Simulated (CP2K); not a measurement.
The system is ZrSeS.

```
Zr Se S
1.0
     3.75002    0.00000    0.00000
    -1.87501    3.24762    0.00000
     0.00000    0.00000    6.23482
Zr Se S
1 1 1
Direct
  0.00000 0.00000 0.01251
  0.66667 0.33333 0.75338
  0.33333 0.66667 0.23411
```

The cell comes from a database or a generator and needn't be the stable form of this composition.

- Program: CP2K 2026.2
- Task: single point
- Functional: PBEsol
- Potentials or basis: POTENTIAL_UZH Zr GTH-PBE-q12, Se GTH-PBE-q6, S GTH-PBE-q6; TZVP-MOLOPT-PBE-GTH basis
- Density cutoff: 6123 eV
- k mesh: 8 × 8 × 5
- Occupations: fermi-dirac, width 0.05 eV
- Spin: no spin polarisation

On this cell: pressure -1.4 GPa; largest force 0.159 eV/Å; band gap on the k mesh 0.63 eV, indirect (least direct gap 1.22 eV).

The same run follows on a disturbed copy (atoms moved at random, drawn with an rms of 0.05 Å):

```
Zr Se S
1.0
     3.75002    0.00000    0.00000
    -1.87501    3.24762    0.00000
     0.00000    0.00000    6.23482
Zr Se S
1 1 1
Direct
  0.99001 0.97891 0.01503
  0.66344 0.33596 0.75687
  0.34047 0.66314 0.23098
```

Task: What does the disturbed cell give?

Result: The energy moves by +6.3 meV/atom; pressure -0.3 GPa; largest force 0.407 eV/Å; band gap on the k mesh 0.66 eV, indirect (least direct gap 1.24 eV).

Forces on the atoms (eV/Å):
```
Zr   0.094  0.236 -0.018
Se   0.140 -0.155 -0.306
S   -0.234 -0.081  0.323
```

Stress tensor (GPa, compression positive):
```
-0.96  0.43 -1.13
 0.43 -1.00  0.29
-1.13  0.29  1.20
```

Caveats: the potentials were made for another functional, which shifts forces and pressure; an odd mesh through Γ misses points on the zone boundary, where band edges often lie; the basis of atomic orbitals isn't converged, which shifts pressures, moduli and gaps; this functional lacks dispersion, which binds the layers, so the pressure and a relaxed spacing across them are unreliable (some runs).

Of two timed runs behind this (PBEsol single point; inputs of 3 atoms), the shorter took 48 s of wall time and the longer 63 s, on one thread of Arm Neoverse V1. Launch command: `OMP_NUM_THREADS=1 cp2k.psmp -i zrses_scf.inp -o zrses_scf.out`. The hosts were shared with other jobs, which can slow a run.
